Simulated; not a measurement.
# ZnAs: a trial structure relaxed

Aim: relax ZnAs from this start, structure reported for this formula (Pbca, No. 61), and see where it ends.

Program: an electronic-structure code. Level of theory: DFT r2SCAN, scalar-relativistic, plane waves, PAW. These are calculated values, not measurements.

### 1 The structure to begin with

The structure is orthorhombic, space group Pbca (No. 61). The conventional cell has a = 5.673 Å, b = 7.275 Å, c = 7.557 Å, α = 90.00°, β = 90.00°, γ = 90.00°. Zn (site symmetry 1) has 4 As at 2.47 to 2.70 Å and 1 Zn at 2.73 Å as nearest neighbours. As (site symmetry 1) is surrounded by 1 As at 2.43 Å and 4 Zn at 2.47 to 2.70 Å.

As a file:

```cif
data_structure
_symmetry_space_group_name_H-M 'P 1'
_symmetry_Int_Tables_number 1
_cell_length_a 5.6731
_cell_length_b 7.2754
_cell_length_c 7.5572
_cell_angle_alpha 90.000
_cell_angle_beta 90.000
_cell_angle_gamma 90.000
_cell_volume 311.92
loop_
_atom_site_label
_atom_site_type_symbol
_atom_site_fract_x
_atom_site_fract_y
_atom_site_fract_z
_atom_site_occupancy
Zn1 Zn 0.54145 0.62021 0.63546 1
Zn2 Zn 0.95855 0.37979 0.13546 1
Zn3 Zn 0.04145 0.87979 0.36454 1
Zn4 Zn 0.45855 0.12021 0.86454 1
Zn5 Zn 0.45855 0.37979 0.36454 1
Zn6 Zn 0.04145 0.62021 0.86454 1
Zn7 Zn 0.95855 0.12021 0.63546 1
Zn8 Zn 0.54145 0.87979 0.13546 1
As1 As 0.13820 0.07269 0.10084 1
As2 As 0.36180 0.92731 0.60084 1
As3 As 0.63820 0.42731 0.89916 1
As4 As 0.86180 0.57269 0.39916 1
As5 As 0.86180 0.92731 0.89916 1
As6 As 0.63820 0.07269 0.39916 1
As7 As 0.36180 0.57269 0.10084 1
As8 As 0.13820 0.42731 0.60084 1
```

### 2 Quick check of gap, pressure and forces

The input, input.yaml:

```yaml
crystal:
  lattice:
    - [5.6731, 0.0, 0.0]
    - [0.0, 7.2754, 0.0]
    - [0.0, 0.0, 7.5572]
  atoms:
    - { symbol: Zn, position: [0.54145, 0.62021, 0.63546] }
    - { symbol: Zn, position: [0.95855, 0.37979, 0.13546] }
    - { symbol: Zn, position: [0.04145, 0.87979, 0.36454] }
    - { symbol: Zn, position: [0.45855, 0.12021, 0.86454] }
    - { symbol: Zn, position: [0.45855, 0.37979, 0.36454] }
    - { symbol: Zn, position: [0.04145, 0.62021, 0.86454] }
    - { symbol: Zn, position: [0.95855, 0.12021, 0.63546] }
    - { symbol: Zn, position: [0.54145, 0.87979, 0.13546] }
    - { symbol: As, position: [0.1382, 0.07269, 0.10084] }
    - { symbol: As, position: [0.3618, 0.92731, 0.60084] }
    - { symbol: As, position: [0.6382, 0.42731, 0.89916] }
    - { symbol: As, position: [0.8618, 0.57269, 0.39916] }
    - { symbol: As, position: [0.8618, 0.92731, 0.89916] }
    - { symbol: As, position: [0.6382, 0.07269, 0.39916] }
    - { symbol: As, position: [0.3618, 0.57269, 0.10084] }
    - { symbol: As, position: [0.1382, 0.42731, 0.60084] }
basis:
  ecutwfc: 500
kpoints:
  mp_grid: { grid: [4, 4, 4] }
hamiltonian:
  xc: r2scan
scf:
  occupations: { method: gaussian, width: 0.1 }
  lower_state_search: "off"
output:
  forces: true
  stress: true
  eigenvalues: true
```

On the command line:

```console
dft run input.yaml --threads 4 --pin off --max-ram 8192MiB --backend cpu --events-out ev --progress --plain --runs-dir out
```

Log, cut to the lines that bear on the results:

```text
Warning: RAYON_NUM_THREADS=4 ignored (pool sized by the plan → 4); use --threads N
[...]
Pseudopotentials: kind: paw
Pseudopotential: Zn, paw, valence charge 12, recommended cutoff 500 eV (meta_gga), Zn.paw
Pseudopotential: As, paw, valence charge 15, recommended cutoff 500 eV (meta_gga), As.paw
Functional definition: r2SCAN
[...]
Crystal: 16 atoms, lattice volume = 311.916 Å³
Basis set: ecut = 500 eV, 7953 PW (Γ), exchange–correlation on 180×216×240 points (64 copies of the dense FFT grid, shifted against one another)
Bands: 130, of which v1, the nominal top of the filled ones, is band 108 counted from 1 (107 counted from 0)
Symmetry: 8 space group operations
Space group: Pbca (ITA 61), of the structure as read, at distance tolerance 6.8e-5 Å
k-points: 27 of 64
[...]
SCF iter   1: F=-65524.865782 eV  HF=-65525.171518 eV  |F-HF|=3.06e-1  |Δ(HF+E_count)|=         —  Δρ=1.51e-2  dr2=3.65e-1  dr2_τ=2.71e-2  ethr=1.77e-3  ⟨swp⟩=5.7  Hψ=13714  notcnv=0  defer=36
[...]
SCF iter   8: F=-65525.151156 eV  HF=-65525.151156 eV  |F-HF|=2.04e-8  |Δ(HF+E_count)|=   6.06e-7  Δρ=6.27e-6  dr2=9.49e-8  dr2_τ=7.02e-10  ethr=4.63e-11  ⟨swp⟩=8.0  Hψ=17151  notcnv=0
[...]
SCF converged after 8 iterations
Free energy (F): -65525.151156 eV
[...]
E sigma→0 (E₀):  -65525.151156 eV
Fermi energy:    9.831049 eV
[...]
--- Forces (eV/Å), atoms counted from 1 ---
  atom   1  Zn    -0.04448987    -0.08764386    -0.07792085
  atom   2  Zn     0.04448987     0.08764386    -0.07792085
  atom   3  Zn    -0.04448987     0.08764386     0.07792085
  atom   4  Zn     0.04448987    -0.08764386     0.07792085
  atom   5  Zn     0.04448987     0.08764386     0.07792085
  atom   6  Zn    -0.04448987    -0.08764386     0.07792085
  atom   7  Zn     0.04448987    -0.08764386    -0.07792085
  atom   8  Zn    -0.04448987     0.08764386    -0.07792085
[...]
--- Stress (GPa, compression-positive) ---
       -0.093896       0.000000      -0.000000
        0.000000      -0.661342      -0.000000
       -0.000000      -0.000000      -0.346774
  P = ⅓ Tr σ = -0.3673 GPa (-3.673 kbar)
--- Band table (eV; the first three rows and the last of 27) ---
[...]
```

Wall time 45 s (4 threads of Arm Neoverse V1, shared host); peak memory 2.5 GiB.

Read-out: pressure -0.4 GPa, largest force 0.13 eV/Å, gap on this mesh 0.82 eV. By this gap the next run takes a mesh of 6×4×4 and a smearing of 0.02 eV.

### 3 Relaxing cell and atoms

Changes to input.yaml since step 2:

```diff
@@ -25,3 +25,3 @@
 kpoints:
-  mp_grid: { grid: [4, 4, 4] }
+  mp_grid: { grid: [6, 4, 4] }
 hamiltonian:
@@ -29,4 +29,3 @@
 scf:
-  occupations: { method: gaussian, width: 0.1 }
-  lower_state_search: "off"
+  occupations: { method: gaussian, width: 0.02 }
 output:
@@ -35 +34,10 @@
   eigenvalues: true
+  write_density: true
+  write_potential: true
+  elf: true
+  volumetric_format: npy
+relax:
+  adjacent_minimum: "off"
+  f_tol: 0.01
+  max_steps: 80
+  cell: { stress_tol: 0.05 }
```

On the command line:

```console
dft run input.yaml --threads 4 --pin off --max-ram 8192MiB --backend cpu --events-out ev --progress --plain --runs-dir out
```

Log:

```text
Warning: RAYON_NUM_THREADS=4 ignored (pool sized by the plan → 4); use --threads N
Engine: dft, aarch64-unknown-linux-gnu
Pseudopotentials: kind: paw
Pseudopotential: Zn, paw, valence charge 12, recommended cutoff 500 eV (meta_gga), Zn.paw
Pseudopotential: As, paw, valence charge 15, recommended cutoff 500 eV (meta_gga), As.paw
Functional definition: r2SCAN
  parameter k0 = 0.174
  parameter k1 = 0.065
  parameter a1 = 4.9479
  exchange = r2scan_x(k0 = k0, k1 = k1, a1 = a1)
  correlation = r2scan_c
Crystal: 16 atoms, lattice volume = 311.916 Å³
Basis set: ecut = 500 eV, 7953 PW (Γ), exchange–correlation on 180×216×240 points (64 copies of the dense FFT grid, shifted against one another)
Bands: 130, of which v1, the nominal top of the filled ones, is band 108 counted from 1 (107 counted from 0)
Symmetry: 8 space group operations
Space group: Pbca (ITA 61), of the structure as read, at distance tolerance 6.8e-5 Å
k-points: 36 of 96
Non-local potential: Zn, projectors of the file, l = 0: 2, l = 1: 2, l = 2: 3, l = 3: 1
Non-local potential: As, projectors of the file, l = 0: 2, l = 1: 2, l = 2: 3, l = 3: 1
PAW form: soft (Blöchl's): semilocal exchange-correlation on the pseudo side does not see the compensation charge
PAW frozen core: Zn, regenerated for the run's functional (the file was generated under x = pbe(κ = 0.804, μ = 0.2195149727645171), c = pbe(β = 0.06672455060314922))
PAW frozen core: As, regenerated for the run's functional (the file was generated under x = pbe(κ = 0.804, μ = 0.2195149727645171), c = pbe(β = 0.06672455060314922))
PAW one-centre angular grid: Zn, 590 points (default); XC on 261 of its mesh's 2673 points in the sphere
PAW one-centre angular grid: As, 590 points (default); XC on 160 Gauss nodes
Initial density: superposition of atomic densities (neutral atoms: chi_scale 0, normalization atom), corrected by the library's trained network
Initial wavefunctions: pseudopotential atomic-orbital guess
Functional: x = r2scan, c = r2scan; τ floored in thin density (d = 2e-4 eV/Å³)
SCF iter   1: F=—  HF=-65525.175100 eV  |F-HF|=—  |Δ(HF+E_count)|=         —  Δρ=1.51e-2  dr2=3.63e-1  dr2_τ=2.71e-2  ethr=1.77e-3  ⟨swp⟩=6.0  Hψ=18393  notcnv=0  defer=22
preconditioner: auto → Resta (q_TF=auto, 2.566 Å⁻¹)  ε∞=6.0  [insulator: Δε(μ)=0.893 eV  Ē_g=10.972 eV  σ=0.020 eV  W_gap=1.00  n_scr=86 (ndim 8)  ℏωp=24.5 eV  f_vac=0.011  D(μ)=0.00/eV (n_scr^D=0)  ε∞_Penn≈6.0]
SCF iter   2: F=—  HF=-65525.168485 eV  |F-HF|=—  |Δ(HF+E_count)|=   6.62e-3  Δρ=1.97e-3  dr2=1.31e-2  dr2_τ=1.54e-3  ethr=1.68e-4  ⟨swp⟩=2.1  Hψ=7909  notcnv=0  defer=589
SCF iter   3: F=—  HF=-65525.157096 eV  |F-HF|=—  |Δ(HF+E_count)|=   1.14e-2  Δρ=3.09e-3  dr2=1.90e-2  dr2_τ=5.87e-5  ethr=6.06e-6  ⟨swp⟩=2.0  Hψ=6618  notcnv=0  defer=589
SCF iter   4: F=—  HF=-65525.154788 eV  |F-HF|=—  |Δ(HF+E_count)|=   2.31e-3  Δρ=7.73e-4  dr2=2.01e-3  dr2_τ=2.08e-5  ethr=6.06e-6  ⟨swp⟩=2.0  Hψ=6453  notcnv=0  defer=589
SCF iter   5: F=—  HF=-65525.154200 eV  |F-HF|=—  |Δ(HF+E_count)|=   5.89e-4  Δρ=2.74e-4  dr2=2.56e-4  dr2_τ=3.63e-6  ethr=9.31e-7  ⟨swp⟩=2.0  Hψ=7979  notcnv=0  defer=589
SCF iter   6: F=—  HF=-65525.154342 eV  |F-HF|=—  |Δ(HF+E_count)|=   1.42e-4  Δρ=1.03e-4  dr2=4.69e-5  dr2_τ=3.23e-7  ethr=1.19e-7  ⟨swp⟩=2.0  Hψ=6483  notcnv=0  defer=589
SCF iter   7: F=—  HF=-65525.154360 eV  |F-HF|=—  |Δ(HF+E_count)|=   1.75e-5  Δρ=2.55e-5  dr2=1.58e-6  dr2_τ=1.36e-8  ethr=2.17e-8  ⟨swp⟩=2.0  Hψ=6539  notcnv=0  defer=589
SCF iter   8: F=-65525.154360 eV  HF=-65525.154360 eV  |F-HF|=1.85e-8  |Δ(HF+E_count)|=   6.56e-7  Δρ=6.28e-6  dr2=9.67e-8  dr2_τ=7.32e-10  ethr=4.63e-11  ⟨swp⟩=11.4  Hψ=37177  notcnv=0
SCF 1 converged in 8 iterations: F = -65525.154360 eV  dr2 = 9.67e-8
relax step   1: F+E_penalty+E_count = -65525.15436034 eV  Δ(F+E_penalty+E_count) = +0.000e0 eV  max|allowed force component| = 8.703e-2 eV/Å  Δτ_max = 0.0000 Å  P = -0.363 GPa  Ω = 311.916 Å³  (8 SCF iters, dr2 threshold 1.00e-7 eV, accepted)
[... 14 lines left out ...]
relax step   2: F+E_penalty+E_count = -65525.17412444 eV  Δ(F+E_penalty+E_count) = -1.976e-2 eV  max|allowed force component| = 4.880e-2 eV/Å  Δτ_max = 0.0231 Å  P = -0.146 GPa  Ω = 311.115 Å³  energy of the carried Pulay correction = +1.617e-4 eV  (7 SCF iters, dr2 threshold 1.09e-6 eV, accepted)
[... 13 lines left out ...]
relax step   3: F+E_penalty+E_count = -65525.18044762 eV  Δ(F+E_penalty+E_count) = -6.323e-3 eV  max|allowed force component| = 3.917e-2 eV/Å  Δτ_max = 0.0234 Å  P = +0.087 GPa  Ω = 310.239 Å³  energy of the carried Pulay correction = +3.387e-4 eV  (7 SCF iters, dr2 threshold 1.49e-7 eV, accepted)
[... 11 lines left out ...]
relax step   4: F+E_penalty+E_count = -65525.18216832 eV  Δ(F+E_penalty+E_count) = -1.721e-3 eV  max|allowed force component| = 1.613e-2 eV/Å  Δτ_max = 0.0059 Å  P = -0.012 GPa  Ω = 310.756 Å³  energy of the carried Pulay correction = +2.342e-4 eV  (6 SCF iters, dr2 threshold 9.59e-8 eV, accepted)
[... 13 lines left out ...]
relax step   5: F+E_penalty+E_count = -65525.18290282 eV  Δ(F+E_penalty+E_count) = -7.345e-4 eV  max|allowed force component| = 3.146e-3 eV/Å  Δτ_max = 0.0078 Å  P = -0.019 GPa  Ω = 310.840 Å³  energy of the carried Pulay correction = +2.173e-4 eV  (8 SCF iters, dr2 threshold 1.63e-8 eV, accepted)
[... 8 lines left out ...]
relax step   6: F+E_penalty+E_count = -65525.18270300 eV  Δ(F+E_penalty+E_count) = +1.998e-4 eV  max|allowed force component| = 3.139e-3 eV/Å  Δτ_max = 0.0000 Å  P = -0.020 GPa  Ω = 310.840 Å³  stress off target by 2.30e-2 GPa  SCF on the basis re-selected at this cell (its energy is not comparable with the rows above)  (4 SCF iters)
basis re-selected at this cell: Δ(F+E_penalty+E_count) = +1.998e-4 eV, ΔP = -0.001 GPa vs the last step (what re-selecting the basis moved, of the pressure what is left beyond the Pulay correction that the steps carried, after the strain that the cell walked since its last selection, with what the two solves' SCF thresholds leave and, on support functions, any second-order correction that the steps lacked; it is no measure of the basis error at this ecutwfc). This SCF's stress stands 2.30e-2 GPa from its target on what of the cell is left free (relax.cell.stress_tol is 5.00e-2 GPa) and its largest allowed force component is 3.14e-3 eV/Å (relax.f_tol is 1.00e-2 eV/Å): within both
SCF converged after 4 iterations
Free energy (F): -65525.182703 eV
Harris-Foulkes:  -65525.182703 eV  (|F-HF|=2.62e-10)
Internal energy: -65525.182703 eV  (E = F + TS)
E sigma→0 (E₀):  -65525.182703 eV
Fermi energy:    9.919655 eV
--- Per-component energies (eV) ---
  E_band       = -1757.724981
  E_kinetic    = 1869.549592
  E_local      = -27310.823560  (includes V_loc(G=0)·N_el)
  E_nonlocal   = -428.421444
  E_hartree    = 13331.942514
  E_xc         = -1586.792230
  E_vxc        = -1105.656011  (∫ρ·V_xc dr)
  E_paw        = -29571.377420  (= ΣΔE_a)
  E_vpaw       = -1504.988743  (= ΣTr[D̂ρ^β])
  E_aug_tail   = -0.000435  (compensation charges beyond the density's cutoff)
  E_vtau       = 58.729431  (kinetic-family band-sum trace: ∫τ·v_τ [+ j·A + Jᵃ·Aᵃ] dr)
  E_ewald      = -21816.139508
  E_core_change = -13.120212  (= ΣΔE_core)
  E_smearing   = -0.000000  (= −TS)
  E_closure    = 0.000000  (closes the sum)
  Σ components = -65525.182703   (vs F -65525.182703, Δ=0.00e0)
--- Forces (eV/Å), atoms counted from 1 ---
  atom   1  Zn    -0.00265584    -0.00007567     0.00313909
  atom   2  Zn     0.00265584     0.00007567     0.00313909
  atom   3  Zn    -0.00265584     0.00007567    -0.00313909
  atom   4  Zn     0.00265584    -0.00007567    -0.00313909
  atom   5  Zn     0.00265584     0.00007567    -0.00313909
  atom   6  Zn    -0.00265584    -0.00007567    -0.00313909
  atom   7  Zn     0.00265584    -0.00007567     0.00313909
  atom   8  Zn    -0.00265584     0.00007567     0.00313909
  atom   9  As     0.00197843     0.00073250     0.00075780
  atom  10  As    -0.00197843    -0.00073250     0.00075780
  atom  11  As     0.00197843    -0.00073250    -0.00075780
  atom  12  As    -0.00197843     0.00073250    -0.00075780
  atom  13  As    -0.00197843    -0.00073250    -0.00075780
  atom  14  As     0.00197843     0.00073250    -0.00075780
  atom  15  As    -0.00197843     0.00073250     0.00075780
  atom  16  As     0.00197843    -0.00073250     0.00075780
  max |Σ_I F_I| component: 4.34e-18 eV/Å
--- Stress (GPa, compression-positive) ---
       -0.014986       0.000000      -0.000000
        0.000000      -0.021042       0.000000
       -0.000000       0.000000      -0.023020
  P = ⅓ Tr σ = -0.0197 GPa (-0.197 kbar)
--- Band table (eV; the first three rows and the last of 36) ---
  k-point 0: bands = ["-26.8379", "-26.8378", "-26.8363", "-26.8363", "-26.7618", "-26.7617", "-26.7616", "-26.7614", "-26.7460", "-26.7452", "-26.7449", "-26.7441", "-26.7141", "-26.7141", "-26.7140", "-26.7140", "-26.7011", "-26.7007", "-26.6990", "-26.6989", "-26.6980", "-26.6978", "-26.6973", "-26.6971", "-26.6681", "-26.6677", "-26.6677", "-26.6672", "-26.6638", "-26.6626", "-26.6625", "-26.6620", "-26.6582", "-26.6580", "-26.6579", "-26.6579", "-26.6524", "-26.6521", "-26.6518", "-26.6517", "-4.3020", "-3.3395", "-3.2137", "-2.7757", "-1.4839", "-0.9559", "-0.6374", "-0.5868", "1.6445", "1.6625", "1.6881", "1.6908", "1.7268", "1.7382", "1.7420", "1.7530", "1.7847", "1.8277", "1.8515", "1.8606", "1.8763", "1.9022", "1.9271", "1.9484", "1.9660", "2.0142", "2.0285", "2.0393", "2.0605", "2.0639", "2.0698", "2.0875", "2.1028", "2.1190", "2.1214", "2.1254", "2.1281", "2.1604", "2.2028", "2.2055", "2.2107", "2.2216", "2.2302", "2.2583", "2.2672", "2.3880", "2.3933", "2.6749", "3.4845", "3.8134", "4.1290", "4.5492", "4.9221", "5.2084", "5.3006", "5.5931", "5.7037", "5.9804", "6.1209", "6.7950", "6.8692", "7.4657", "7.5389", "7.6472", "7.8436", "8.4383", "8.6661", "8.6694", "10.9514", "11.3812", "11.4198", "11.4613", "12.2759", "12.7974", "12.8402", "12.8752", "12.9268", "13.1660", "13.2258", "13.3964", "13.6663", "14.0890", "14.4685", "14.4943", "14.9732", "15.1311", "15.2542", "16.0711", "16.2808", "16.4461"]
[... 3 lines left out ...]
--- Relaxed structure (5 steps of the walk, 5 accepted, 1 SCFs on fresh bases) ---
  F+E_penalty+E_count = -65525.18270300 eV   max|allowed force component| = 3.139e-3 eV/Å   (the final SCF, on the basis selected at the relaxed cell)
  cell:  # Å, volume = 310.8397 Å³
    - [5.677029291968095, 6.444217561880931e-34, 9.66642972826892e-34]
    - [7.23119760994104e-34, 7.240602995429228, 1.652879797525109e-33]
    - [1.2876759222025682e-33, 1.7169012296034242e-33, 7.562069088710112]
  atoms:
    - { symbol: Zn, position: [0.5361639403583567, 0.6149897172732353, 0.6332392067867556] }
    - { symbol: Zn, position: [0.9638360596416432, 0.38501028272676496, 0.13323920678675544] }
    - { symbol: Zn, position: [0.036163940358356746, 0.8850102827267649, 0.3667607932132446] }
    - { symbol: Zn, position: [0.46383605964164326, 0.11498971727323522, 0.8667607932132445] }
    - { symbol: Zn, position: [0.46383605964164326, 0.38501028272676496, 0.3667607932132446] }
    - { symbol: Zn, position: [0.036163940358356746, 0.6149897172732353, 0.8667607932132445] }
    - { symbol: Zn, position: [0.9638360596416432, 0.11498971727323522, 0.6332392067867556] }
    - { symbol: Zn, position: [0.5361639403583567, 0.8850102827267649, 0.13323920678675544] }
    - { symbol: As, position: [0.1366454794358902, 0.07392067720090839, 0.10097422927662783] }
    - { symbol: As, position: [0.3633545205641098, 0.9260793227990918, 0.6009742292766278] }
    - { symbol: As, position: [0.6366454794358901, 0.4260793227990916, 0.8990257707233724] }
    - { symbol: As, position: [0.8633545205641097, 0.5739206772009086, 0.3990257707233723] }
    - { symbol: As, position: [0.8633545205641097, 0.9260793227990918, 0.8990257707233724] }
    - { symbol: As, position: [0.6366454794358901, 0.07392067720090839, 0.3990257707233723] }
    - { symbol: As, position: [0.3633545205641098, 0.5739206772009086, 0.10097422927662783] }
    - { symbol: As, position: [0.1366454794358902, 0.4260793227990916, 0.6009742292766278] }
```

Wall time 6 min (4 threads of Arm Neoverse V1, shared host); peak memory 2.7 GiB.

Relaxation path:

| step | energy from step 1 (eV/cell) | largest force component (eV/Å) | pressure (GPa) | volume (Å³) |
| --- | --- | --- | --- | --- |
| 1 | 0.0000 | 0.0870 | -0.36 | 311.92 |
| 2 | -0.0198 | 0.0488 | -0.15 | 311.11 |
| 3 | -0.0261 | 0.0392 | 0.09 | 310.24 |
| 4 | -0.0278 | 0.0161 | -0.01 | 310.76 |
| 5 | -0.0285 | 0.0031 | -0.02 | 310.84 |
| 6 | -0.0283 | 0.0031 | -0.02 | 310.84 |

Step 1 is the start. Step 6 repeats the geometry before it on a plane-wave basis chosen anew for that cell, so its energy need not be comparable with the rows above.

|  | before | after | change |
| --- | --- | --- | --- |
| a (Å) | 5.673 | 5.677 | +0.1 % |
| b (Å) | 7.275 | 7.241 | -0.5 % |
| c (Å) | 7.557 | 7.562 | +0.1 % |
| volume (Å³/atom) | 19.49 | 19.43 | -0.3 % |
| shortest distance (Å) | 2.429 | 2.426 | -0.1 % |
| space group (0.01 Å) | Pbca | Pbca | same |

Forces and stress were held to the start's 8 operations: a distortion of lower symmetry was not tested.

Density in a lattice plane of the grid's cell (edges 5.68 and 7.56 Å, at 0.074 of the third edge), which holds As.

Ten even steps from ' ' (0.05 e/Å³) to '@' (25.79 e/Å³):
```
                                    
              ..--::                
              ..++--                
                                    
                                    
                                    
--                              ..==
::                              ..--
                                    
                                    
                    ..----..        
                    ::@@@@::        
                    ..==--..        
                                    
                                    
                                    
  ..==--..                          
  --@@@@::                          
  ..----..                          
                                    
```
Columns run along the first of these edges and rows up along the second, over one cell in 18 and 20 even steps from the bottom left corner. Atoms in the plane (fractional): As at (0.14, 0.10), As at (0.64, 0.40).

ELF in the same plane.

Ten even steps from '0' (0.01) to '9' (0.73):
```
777786321122466667
643332200012367777
631112200012368998
531112210122258987
221135433221135433
122258987531112211
012368998631112200
012368777643342200
122466667777786321
222345568877899732
222222357753379974
221110146742258973
222210036864468742
356641026898887522
799985213799985213
898887522356641026
863468742222210036
742258973221110146
753379974222222357
877899732222345568
```
Columns run along the first of these edges and rows up along the second, over one cell in 18 and 20 even steps from the bottom left corner. Atoms in the plane (fractional): As at (0.14, 0.10), As at (0.64, 0.40).

Both are smooth fields of the valence electrons: close to the nuclei they are not physical.

Maxima of ELF outside the ion cores: 0.78 on the As–Zn line, 1.0 Å from As; 0.77 on the As–As line, 1.2 Å from As.

### 4 Results

Formation energies count from the elements, computed with the same settings in runs not shown here.

```
                          quantity                                                                      value
                              cell  a = 5.677 Å, b = 7.241 Å, c = 7.562 Å, α = 90.00°, β = 90.00°, γ = 90.00°
                       space group                                                              Pbca (No. 61)
                            volume                                                              19.43 Å³/atom
                   gap on the mesh                                                                    0.88 eV
formation energy from the elements                                                             -0.197 eV/atom
```

In words: The space group stayed Pbca, and from the first guess the volume went from 19.49 to 19.43 Å³/atom. With -0.20 eV/atom it lies under the elements, which doesn't yet make it stable against other compounds of them.

The gaps are Kohn-Sham values of a semilocal functional, not quasiparticle or optical gaps. Such gaps usually fall short of the measured ones.
